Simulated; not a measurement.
**NaBi: how the settings move a relaxation**

Question: which choices in the input matter for NaBi?

Computed with an electronic-structure code (reference: DFT, PBEsol, PAW with the program's default frozen-core files, scalar-relativistic; relaxation of cell and atoms, unless a step's input says otherwise).

## (1) The structure to begin with

Symmetry: P4/mmm, No. 123, tetragonal system. The conventional cell has a = 3.405 Å, b = 3.405 Å, c = 4.867 Å, α = 90.00°, β = 90.00°, γ = 90.00°. Na (site symmetry 4/mmm) has 4 Na at 3.41 Å and 8 Bi at 3.42 Å as nearest neighbours. Bi (site symmetry 4/mmm) has 4 Bi at 3.41 Å and 8 Na at 3.42 Å as nearest neighbours.

Coordinates:

```
CELL_PARAMETERS angstrom
3.40520 0.00000 0.00000
0.00000 3.40520 0.00000
0.00000 0.00000 4.86714
ATOMIC_POSITIONS crystal
Na 0.50000 0.50000 0.50000
Bi 0.00000 0.00000 0.00000
```

## (2) Reference

File input.yaml:

```yaml
crystal:
  lattice:
    - [3.40520362, 0.0, 0.0]
    - [0.0, 3.40520362, 0.0]
    - [0.0, 0.0, 4.86713862]
  atoms:
    - { symbol: Na, position: [0.5, 0.5, 0.5] }
    - { symbol: Bi, position: [0.0, 0.0, 0.0] }
kpoints:
  mp_grid: { grid: [10, 10, 8] }
scf:
  occupations: { method: fermi_dirac, width: 0.05 }
hamiltonian:
  xc: pbesol
  pseudopotentials: { kind: paw }
relax:
  f_tol: 0.002
  max_steps: 80
  cell: {}
output:
  forces: true
  stress: true
```

Run with:

```console
$ dft run input.yaml --threads 1 --pin off --max-ram 3072MiB --backend cpu --events-out ev --progress --plain --runs-dir out
```

Excerpt of the output:

```text
[...]
Basis set: ecut = 420 eV, 1093 PW (Γ), exchange–correlation on 48×48×72 points (8 copies of the dense FFT grid, shifted against one another)
[...]
k-points: 105 of 800
[...]
SCF iter   1: F=—  HF=-13718.521873 eV  |F-HF|=—  |Δ(HF+E_count)|=         —  Δρ=4.85e-3  dr2=2.86e-2  ethr=1.77e-3  ⟨swp⟩=5.7  Hψ=8162  notcnv=0
preconditioner: auto → Kerker (q_TF=auto, 2.366 Å⁻¹)  [metal: Δε(μ)=0.037 eV  Ē_g=9.294 eV  σ=0.050 eV  W_gap=0.18  n_scr=14 (ndim 8)  ℏωp=12.1 eV  f_vac=0.000  D(μ)=0.70/eV (n_scr^D=2)]
SCF iter   2: F=—  HF=-13718.514779 eV  |F-HF|=—  |Δ(HF+E_count)|=   7.09e-3  Δρ=3.11e-3  dr2=1.43e-2  ethr=1.19e-4  ⟨swp⟩=1.1  Hψ=2545  notcnv=0
[...]
relax step   1: F+E_penalty+E_count = -13718.50958064 eV  Δ(F+E_penalty+E_count) = +0.000e0 eV  max|allowed force component| = 5.128e-29 eV/Å  Δτ_max = 0.0000 Å  P = -0.393 GPa  Ω = 56.436 Å³  (7 SCF iters, dr2 threshold 1.00e-7 eV, accepted)
[...]
Basis set: ecut = 420 eV, 1069 PW (Γ), exchange–correlation on 48×48×72 points (8 copies of the dense FFT grid, shifted against one another)
[...]
relax step   2: F+E_penalty+E_count = -13718.51056038 eV  Δ(F+E_penalty+E_count) = -9.797e-4 eV  max|allowed force component| = 1.282e-29 eV/Å  Δτ_max = 0.0000 Å  P = -0.106 GPa  Ω = 55.901 Å³  energy of the carried Pulay correction = +5.226e-5 eV  (5 SCF iter
[...]
Basis set: ecut = 420 eV, 1061 PW (Γ), exchange–correlation on 48×48×72 points (8 copies of the dense FFT grid, shifted against one another)
[...]
relax step   3: F+E_penalty+E_count = -13718.51073964 eV  Δ(F+E_penalty+E_count) = -1.793e-4 eV  max|allowed force component| = 3.796e-29 eV/Å  Δτ_max = 0.0000 Å  P = +0.012 GPa  Ω = 55.661 Å³  energy of the carried Pulay correction = +7.559e-5 eV  (5 SCF iter
[...]
SCF iter   5: F=—  HF=-13718.510661 eV  |F-HF|=—  |Δ(HF+E_count)|=  4.55e-11  Δρ=1.74e-7  dr2=4.06e-11  ethr=1.06e-12  ⟨swp⟩=2.2  Hψ=2946  notcnv=0
SCF iter   6: F=-13718.510661 eV  HF=-13718.510661 eV  |F-HF|=3.64e-12  |Δ(HF+E_count)|=  1.09e-11  Δρ=5.47e-8  dr2=3.66e-12  ethr=1.00e-12  ⟨swp⟩=6.0  Hψ=7327  notcnv=0
[...]
relax step   4: F+E_penalty+E_count = -13718.51066116 eV  Δ(F+E_penalty+E_count) = +7.848e-5 eV  max|allowed force component| = 1.262e-29 eV/Å  Δτ_max = 0.0000 Å  P = +0.013 GPa  Ω = 55.661 Å³  stress off target by 3.04e-2 GPa  SCF on the basis re-selected at 
[...]
SCF converged after 6 iterations
Free energy (F): -13718.510661 eV
[...]
E sigma→0 (E₀):  -13718.507436 eV
[...]
Fermi energy:    7.631585 eV
[...]
  P = ⅓ Tr σ = 0.0134 GPa (0.134 kbar)
--- Relaxed structure (3 steps of the walk, 3 accepted, 1 SCFs on fresh bases) ---
[...]
```

It took 11 s on 1 thread of Intel Xeon Platinum 8488C (Sapphire Rapids), shared host; peak memory 0.44 GiB.

## (3) Changing settings: occupations.method cold, occupations.width 0.01

Edit input.yaml of step 2 so:

```diff
@@ -11,3 +11,3 @@
 scf:
-  occupations: { method: fermi_dirac, width: 0.05 }
+  occupations: { method: cold, width: 0.01 }
 hamiltonian:
```

Run with:

```console
$ dft run input.yaml --threads 1 --pin off --max-ram 3072MiB --backend cpu --events-out ev --progress --plain --runs-dir out
```

Log:

```text
Engine: dft
Pseudopotentials: kind: paw
Pseudopotential: Na, paw, valence charge 9, recommended cutoff 420 eV (normal), Na.paw
Pseudopotential: Bi, paw, valence charge 15, recommended cutoff 420 eV (normal), Bi.paw
Functional definition: PBEsol
  exchange = pbesol_x
  correlation = pbesol_c
Crystal: 2 atoms, lattice volume = 56.436 Å³
Basis set: ecut = 420 eV, 1093 PW (Γ), exchange–correlation on 48×48×72 points (8 copies of the dense FFT grid, shifted against one another)
Bands: 16, of which v1, the nominal top of the filled ones, is band 12 counted from 1 (11 counted from 0)
Symmetry: 16 space group operations
Space group: P4/mmm (ITA 123), of the structure as read, at distance tolerance 3.8e-5 Å
k-points: 105 of 800
Non-local potential: Na, projectors of the file, l = 0: 3, l = 1: 2, l = 2: 1
Non-local potential: Bi, projectors of the file, l = 0: 2, l = 1: 2, l = 2: 2, l = 3: 2
PAW form: soft (Blöchl's): semilocal exchange-correlation on the pseudo side does not see the compensation charge
PAW frozen core: Na, regenerated for the run's functional, and the local potential with it (the file was generated under x = pbe(κ = 0.804, μ = 0.2195149727645171), c = pbe(β = 0.06672455060314922))
PAW frozen core: Bi, regenerated for the run's functional, and the local potential with it (the file was generated under x = pbe(κ = 0.804, μ = 0.2195149727645171), c = pbe(β = 0.06672455060314922))
PAW one-centre angular grid: Na, 110 points (default); XC on 64 Gauss nodes
PAW one-centre angular grid: Bi, 590 points (default); XC on 64 Gauss nodes
Initial density: superposition of atomic densities (neutral atoms: chi_scale 0, normalization atom), corrected by the library's trained network
Initial wavefunctions: pseudopotential atomic-orbital guess
Functional: x = pbesol(κ = 0.804, μ = 0.12345679012345678), c = pbesol(β = 0.046)
SCF iter   1: F=—  HF=-13718.518575 eV  |F-HF|=—  |Δ(HF+E_count)|=         —  Δρ=4.96e-3  dr2=2.98e-2  ethr=1.77e-3  ⟨swp⟩=6.0  Hψ=8040  notcnv=0
preconditioner: auto → none  [insulator: Δε(μ)=0.036 eV  Ē_g=9.302 eV  σ=0.010 eV  W_gap=0.66  n_scr=14 (ndim 8)  ℏωp=12.1 eV  f_vac=0.000  D(μ)=2.06/eV (n_scr^D=14)  ε∞_Penn≈2.7]
SCF iter   2: F=—  HF=-13718.506611 eV  |F-HF|=—  |Δ(HF+E_count)|=   1.20e-2  S|Δr|=    0.00e0  Δρ=1.23e-3  dr2=1.31e-3  ethr=1.24e-4  ⟨swp⟩=2.2  Hψ=2993  notcnv=0  defer=19
SCF iter   3: F=—  HF=-13718.506288 eV  |F-HF|=—  |Δ(HF+E_count)|=   3.23e-4  S|Δr|=    0.00e0  Δρ=3.05e-4  dr2=4.88e-5  ethr=5.45e-6  ⟨swp⟩=2.2  Hψ=2920  notcnv=0  defer=19
SCF iter   4: F=—  HF=-13718.506254 eV  |F-HF|=—  |Δ(HF+E_count)|=   3.41e-5  S|Δr|=    0.00e0  Δρ=1.14e-4  dr2=5.63e-6  ethr=2.04e-7  ⟨swp⟩=2.0  Hψ=2396  notcnv=0  defer=19
SCF iter   5: F=—  HF=-13718.506257 eV  |F-HF|=—  |Δ(HF+E_count)|=   2.88e-6  S|Δr|=    0.00e0  Δρ=2.36e-5  dr2=2.24e-7  ethr=2.35e-8  ⟨swp⟩=2.0  Hψ=1869  notcnv=0  defer=19
SCF iter   6: F=-13718.506257 eV  HF=-13718.506257 eV  |F-HF|=9.43e-9  |Δ(HF+E_count)|=   1.10e-7  S|Δr|=    0.00e0  Δρ=4.11e-6  dr2=1.33e-8  ethr=4.17e-10  ⟨swp⟩=5.0  Hψ=6166  notcnv=0
SCF 1 converged in 6 iterations: F = -13718.506257 eV  dr2 = 1.33e-8
relax step   1: F+E_penalty+E_count = -13718.50625664 eV  Δ(F+E_penalty+E_count) = +0.000e0 eV  max|allowed force component| = 3.846e-29 eV/Å  Δτ_max = 0.0000 Å  P = -0.403 GPa  Ω = 56.436 Å³  (6 SCF iters, dr2 threshold 1.00e-7 eV, accepted)
Crystal: 2 atoms, lattice volume = 55.888 Å³
Basis set: ecut = 420 eV, 1069 PW (Γ), exchange–correlation on 48×48×72 points (8 copies of the dense FFT grid, shifted against one another)
Initial density: handed on by an earlier stage of this run
Initial wavefunctions: those handed on with the density
iter 1 solved again at ethr=1.77e-7 eV; its pass at ethr=3.10e-3 eV (dr2=4.25e-5 eV) is discarded
SCF iter   1: F=—  HF=-13718.507391 eV  |F-HF|=—  |Δ(HF+E_count)|=         —  Δρ=2.58e-4  dr2=7.13e-5  ethr=1.77e-7  ⟨swp⟩=3.0  Hψ=11940  notcnv=0
preconditioner: auto → none  [insulator: Δε(μ)=0.042 eV  Ē_g=9.313 eV  σ=0.010 eV  W_gap=0.56  n_scr=14 (ndim 8)  ℏωp=12.2 eV  f_vac=0.000  D(μ)=1.68/eV (n_scr^D=14)  ε∞_Penn≈2.7]
SCF iter   2: F=—  HF=-13718.507325 eV  |F-HF|=—  |Δ(HF+E_count)|=   6.58e-5  S|Δr|=    0.00e0  Δρ=9.53e-5  dr2=2.73e-6  ethr=1.77e-7  ⟨swp⟩=2.0  Hψ=2918  notcnv=0
SCF iter   3: F=—  HF=-13718.507324 eV  |F-HF|=—  |Δ(HF+E_count)|=   9.14e-7  S|Δr|=    0.00e0  Δρ=4.08e-5  dr2=4.05e-7  ethr=8.33e-10  ⟨swp⟩=5.1  Hψ=6032  notcnv=0
SCF iter   4: F=-13718.507324 eV  HF=-13718.507324 eV  |F-HF|=6.97e-10  |Δ(HF+E_count)|=   4.06e-8  S|Δr|=    0.00e0  Δρ=7.70e-6  dr2=2.52e-8  ethr=8.33e-10  ⟨swp⟩=4.8  Hψ=5090  notcnv=0
SCF 2 converged in 4 iterations: F = -13718.507324 eV  dr2 = 2.52e-8
relax step   2: F+E_penalty+E_count = -13718.50732438 eV  Δ(F+E_penalty+E_count) = -1.068e-3 eV  max|allowed force component| = 3.944e-31 eV/Å  Δτ_max = 0.0000 Å  P = -0.104 GPa  Ω = 55.888 Å³  energy of the carried Pulay correction = +5.352e-5 eV  (4 SCF iters, dr2 threshold 2.00e-7 eV, accepted)
Crystal: 2 atoms, lattice volume = 55.601 Å³
Basis set: ecut = 420 eV, 1061 PW (Γ), exchange–correlation on 48×48×72 points (8 copies of the dense FFT grid, shifted against one another)
iter 1 solved again at ethr=2.11e-7 eV; its pass at ethr=3.10e-3 eV (dr2=5.06e-5 eV) is discarded
SCF iter   1: F=—  HF=-13718.507575 eV  |F-HF|=—  |Δ(HF+E_count)|=         —  Δρ=2.13e-4  dr2=6.84e-5  ethr=2.11e-7  ⟨swp⟩=3.0  Hψ=11556  notcnv=0
preconditioner: auto → none  [insulator: Δε(μ)=0.019 eV  Ē_g=9.337 eV  σ=0.010 eV  W_gap=0.73  n_scr=14 (ndim 8)  ℏωp=12.2 eV  f_vac=0.000  D(μ)=0.76/eV (n_scr^D=2)  ε∞_Penn≈2.7]
SCF iter   2: F=—  HF=-13718.507514 eV  |F-HF|=—  |Δ(HF+E_count)|=   6.06e-5  S|Δr|=    0.00e0  Δρ=7.42e-5  dr2=1.33e-6  ethr=2.11e-7  ⟨swp⟩=2.9  Hψ=2950  notcnv=0
SCF iter   3: F=—  HF=-13718.507514 eV  |F-HF|=—  |Δ(HF+E_count)|=   1.31e-7  S|Δr|=    0.00e0  Δρ=3.27e-5  dr2=2.41e-7  ethr=6.78e-10  ⟨swp⟩=5.0  Hψ=6003  notcnv=0
SCF iter   4: F=-13718.507514 eV  HF=-13718.507514 eV  |F-HF|=1.67e-9  |Δ(HF+E_count)|=   5.39e-8  S|Δr|=    0.00e0  Δρ=5.51e-6  dr2=8.75e-9  ethr=6.78e-10  ⟨swp⟩=4.3  Hψ=4941  notcnv=0
SCF 3 converged in 4 iterations: F = -13718.507514 eV  dr2 = 8.75e-9
relax step   3: F+E_penalty+E_count = -13718.50751395 eV  Δ(F+E_penalty+E_count) = -1.896e-4 eV  max|allowed force component| = 0.000e0 eV/Å  Δτ_max = 0.0000 Å  P = +0.023 GPa  Ω = 55.601 Å³  energy of the carried Pulay correction = +8.124e-5 eV  (4 SCF iters, dr2 threshold 1.63e-7 eV, accepted)
Crystal: 2 atoms, lattice volume = 55.657 Å³
iter 1 solved again at ethr=9.36e-9 eV; its pass at ethr=3.10e-3 eV (dr2=2.25e-6 eV) is discarded
SCF iter   1: F=—  HF=-13718.507557 eV  |F-HF|=—  |Δ(HF+E_count)|=         —  Δρ=3.75e-5  dr2=1.78e-6  ethr=9.36e-9  ⟨swp⟩=3.0  Hψ=11118  notcnv=0
preconditioner: auto → none  [insulator: Δε(μ)=0.020 eV  Ē_g=9.337 eV  σ=0.010 eV  W_gap=0.74  n_scr=14 (ndim 8)  ℏωp=12.2 eV  f_vac=0.000  D(μ)=0.75/eV (n_scr^D=2)  ε∞_Penn≈2.7]
SCF iter   2: F=—  HF=-13718.507523 eV  |F-HF|=—  |Δ(HF+E_count)|=   3.36e-5  S|Δr|=    0.00e0  Δρ=1.28e-5  dr2=4.39e-8  ethr=7.40e-9  ⟨swp⟩=2.9  Hψ=2851  notcnv=0
SCF iter   3: F=-13718.507523 eV  HF=-13718.507523 eV  |F-HF|=1.05e-9  |Δ(HF+E_count)|=   1.30e-8  S|Δr|=    0.00e0  Δρ=5.16e-6  dr2=6.77e-9  ethr=4.58e-11  ⟨swp⟩=5.0  Hψ=5858  notcnv=0
SCF 4 converged in 3 iterations: F = -13718.507523 eV  dr2 = 6.77e-9
relax step   4: F+E_penalty+E_count = -13718.50752329 eV  Δ(F+E_penalty+E_count) = -9.338e-6 eV  max|allowed force component| = 4.339e-30 eV/Å  Δτ_max = 0.0000 Å  P = -0.002 GPa  Ω = 55.657 Å³  energy of the carried Pulay correction = +7.590e-5 eV  (3 SCF iters, dr2 threshold 1.10e-8 eV, accepted)
Initial wavefunctions: pseudopotential atomic-orbital guess (no wavefunctions were taken with the density)
iter 1 solved again at ethr=2.72e-7 eV; its pass at ethr=3.10e-3 eV (dr2=6.53e-5 eV) is discarded
SCF iter   1: F=—  HF=-13718.507480 eV  |F-HF|=—  |Δ(HF+E_count)|=         —  Δρ=1.43e-5  dr2=2.51e-8  ethr=2.72e-7  ⟨swp⟩=3.6  Hψ=13252  notcnv=0
eigensolver tolerance schedule: the retry pair's looser diagonalisation over-reported the residual by 2596.77 of it (diagonalisation noise at 0.30 of the residual, at the tolerance the schedule requests for it); recorded, not acted on — ethr = c·dr2/N_el stays at c = 1.0e-1
preconditioner: auto → none  [insulator: Δε(μ)=0.020 eV  Ē_g=9.336 eV  σ=0.010 eV  W_gap=0.74  n_scr=14 (ndim 8)  ℏωp=12.2 eV  f_vac=0.000  D(μ)=0.74/eV (n_scr^D=2)  ε∞_Penn≈2.7]
SCF iter   2: F=—  HF=-13718.507445 eV  |F-HF|=—  |Δ(HF+E_count)|=   3.56e-5  S|Δr|=    0.00e0  Δρ=6.53e-6  dr2=4.75e-9  ethr=1.05e-10  ⟨swp⟩=2.8  Hψ=3330  notcnv=0
SCF iter   3: F=—  HF=-13718.507445 eV  |F-HF|=—  |Δ(HF+E_count)|=   2.30e-9  S|Δr|=    0.00e0  Δρ=1.32e-6  dr2=3.72e-10  ethr=1.98e-11  ⟨swp⟩=2.0  Hψ=1976  notcnv=0
SCF iter   4: F=-13718.507445 eV  HF=-13718.507445 eV  |F-HF|=5.46e-12  |Δ(HF+E_count)|=  3.46e-11  S|Δr|=    0.00e0  Δρ=1.65e-7  dr2=4.06e-12  ethr=1.00e-12  ⟨swp⟩=5.0  Hψ=8552  notcnv=0
SCF 5 converged in 4 iterations: F = -13718.507445 eV  dr2 = 4.06e-12
relax step   5: F+E_penalty+E_count = -13718.50744470 eV  Δ(F+E_penalty+E_count) = +7.859e-5 eV  max|allowed force component| = 4.709e-30 eV/Å  Δτ_max = 0.0000 Å  P = -0.001 GPa  Ω = 55.657 Å³  stress off target by 1.18e-2 GPa  SCF on the basis re-selected at this cell (its energy is not comparable with the rows above)  (4 SCF iters)
basis re-selected at this cell: Δ(F+E_penalty+E_count) = +7.859e-5 eV, ΔP = +0.001 GPa vs the last step (what re-selecting the basis moved, of the pressure what is left beyond the Pulay correction that the steps carried, after the strain that the cell walked since its last selection, with what the two solves' SCF thresholds leave and, on support functions, any second-order correction that the steps lacked; it is no measure of the basis error at this ecutwfc). This SCF's stress stands 1.18e-2 GPa from its target on what of the cell is left free (relax.cell.stress_tol is 5.00e-2 GPa) and its largest allowed force component is 4.71e-30 eV/Å (relax.f_tol is 2.00e-3 eV/Å): within both
SCF converged after 4 iterations
Stability not checked: this state was not tested for a lower state beside it, because cold or Methfessel-Paxton smearing, or corrected tetrahedra, fill the levels in a way that the test cannot read (fill_not_monotonic; see scf.lower_state_search)
Free energy (F): -13718.507445 eV
Harris-Foulkes:  -13718.507445 eV  (|F-HF|=5.46e-12)
Internal energy: -13718.507434 eV  (E = F + TS)
E sigma→0 (E₀):  -13718.507441 eV
Entropy (-TS):   -0.000010 eV (-0.005 meV/atom)
Fermi energy:    7.629430 eV
--- Per-component energies (eV) ---
  E_band       = -316.476557
  E_kinetic    = 424.256681
  E_local      = -2764.807947  (includes V_loc(G=0)·N_el)
  E_nonlocal   = 676.767348
  E_hartree    = 933.691422
  E_xc         = -188.636188
  E_vxc        = -193.845399  (∫ρ·V_xc dr)
  E_paw        = -10763.043784  (= ΣΔE_a)
  E_vpaw       = -326.229582  (= ΣTr[D̂ρ^β])
  E_aug_tail   = -0.000486  (compensation charges beyond the density's cutoff)
  E_ewald      = -2036.878927
  E_core_change = 0.144446  (= ΣΔE_core)
  E_smearing   = -0.000010  (= −TS)
  E_closure    = -0.000000  (closes the sum)
  Σ components = -13718.507445   (vs F -13718.507445, Δ=0.00e0)
--- Forces (eV/Å), atoms counted from 1 ---
  atom   1  Na    -0.00000000     0.00000000     0.00000000
  atom   2  Bi    -0.00000000     0.00000000     0.00000000
  max |Σ_I F_I| component: 9.52e-30 eV/Å
--- Stress (GPa, compression-positive) ---
       -0.008058      -0.000000      -0.000000
       -0.000000      -0.008058      -0.000000
       -0.000000      -0.000000       0.011785
  P = ⅓ Tr σ = -0.0014 GPa (-0.014 kbar)
--- Relaxed structure (4 steps of the walk, 4 accepted, 1 SCFs on fresh bases) ---
  F+E_penalty+E_count = -13718.50744470 eV   max|allowed force component| = 4.709e-30 eV/Å   (the final SCF, on the basis selected at the relaxed cell)
  cell:  # Å, volume = 55.6566 Å³
    - [3.3972327292961646, -4.958248325070317e-33, 1.7439356177833527e-32]
    - [-4.958248325070317e-33, 3.3972327292961646, 8.035781768217411e-33]
    - [2.492648705720252e-32, 1.1485734232240376e-32, 4.822434259608239]
  atoms:
    - { symbol: Na, position: [0.5, 0.5, 0.5] }
    - { symbol: Bi, position: [-1.4049855872779527e-35, -1.7950675807973843e-36, 2.3185585307808555e-36] }
```

It took 12 s on 1 thread of Intel Xeon Platinum 8488C (Sapphire Rapids), shared host; peak memory 0.45 GiB.

Changing the smearing leaves the energy as it was (0.0 meV/atom). Cost: 21 SCF cycles against 23.

## (4) Side by side

```tsv
run	ending	energy change	pressure (GPa)	gap (eV)	force (eV/Å)	cycles	time
reference	converged	0	0.0	0.00	0.00	23	11 s
1: occupations.method cold, occupations.width 0.01	converged	0.0 meV/atom (σ→0)	0.0	0.00	0.00	21	12 s
```

**Reading.** Changing the smearing leaves the energy as it was (0.0 meV/atom). Cost: 21 SCF cycles against 23.
